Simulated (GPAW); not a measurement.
Runs of GPAW 26.7.0 on SnAs. Symmetry: Fm-3m, No. 225, cubic system. Conventional cell: a = 5.681 Å, b = 5.681 Å, c = 5.681 Å, α = 90.00°, β = 90.00°, γ = 90.00°. Sn (site symmetry m-3m) has 6 As at 2.84 Å as nearest neighbours. Around As (site symmetry m-3m) lie 6 Sn at 2.84 Å. 

```csv
task,level,potentials or basis,cell,k mesh,cutoff (eV),ranks,maxiter,band path,band points,optimizer,mesh quality,gap on the mesh (eV),pressure (GPa),relaxed volume (Å³/atom)
single point,BHandHLYP,"GPAW PAW data sets (gpaw-data 1.2.1), pw",as given,4 × 4 × 4,450,4,60,-,-,-,coarse,none,-,-
band structure,revPBE,"the program's PAW data sets (release 1.2.1) made for this functional, pw",as given,8 × 8 × 8,600,-,150,"GXWKGLUWLK,UX",60,-,not flagged,-,5.9,-
relaxation of cell and atoms,RPBE,"the program's PAW data sets (release 1.2.1) made for this functional, pw",relaxed to 10 GPa,8 × 8 × 8,600,-,150,-,-,FIRE,not flagged,none,10.0,-
band structure,LDA,"the program's PAW data sets (release 1.2.1) made for this functional, pw",as given,8 × 8 × 8,600,-,150,"GXWKGLUWLK,UX",100,-,not flagged,-,-0.5,-
single point,PBE0,"GPAW PAW data sets (gpaw-data 1.2.1), pw",as given,4 × 4 × 4,450,4,60,-,-,-,coarse,none,-,-
relaxation of cell and atoms,PBEsol,"PAW data sets generated in the run's folder for this functional, pw",relaxed,8 × 8 × 8,600,-,150,-,-,BFGS,not flagged,none,0.0,23.28
band structure,PBEsol,"PAW data sets generated in the run's folder for this functional, pw",as given,8 × 8 × 8,600,-,150,"GXWKGLUWLK,UX",100,-,not flagged,-,(a),-
relaxation of cell and atoms,revPBE,"the program's PAW data sets (release 1.2.1) made for this functional, pw",relaxed,8 × 8 × 8,600,-,150,-,-,BFGS,not flagged,none,0.0,(b)
```

Alike in all rows: no spin polarisation; smearing fermi-dirac 0.05 eV.

Question: Estimate the missing entries.

Answer: (a) 1.2; (b) 24.86.

Caveats: some runs use coarse meshes; spin-orbit coupling is left out, which moves the levels of the heavy elements (some runs); the real-space grid changes only in steps as the cell moves (some runs); exact exchange converges slowly with the k mesh, and this mesh is small (some runs); the PAW data sets were made with another functional, which shifts forces and pressure a little (some runs).

A k mesh can miss the band edges, and the runs leave out spin-orbit coupling on As, Sn.

A gap of «none» marks a metal or a gap under the smearing width.

Runs at the PBE level aren't shown here.

Cost: 8 timed runs behind this (inputs of 2 atoms) took 44 s to 10 min of wall time each (median 64 s), on 1 to 4 threads or MPI ranks of Arm Neoverse N1 or Arm Neoverse V1. Among them: revPBE band structure, 44 s on one thread; PBEsol cell relaxation, 50 s on one thread; RPBE cell relaxation, 64 s on one thread; PBEsol band structure, 65 s on one thread; BHandHLYP single point, 10 min on 4 MPI ranks; PBE0 single point, 10 min on 4 MPI ranks. This isn't a like-for-like benchmark. The hosts were shared with other jobs, which can slow a run.
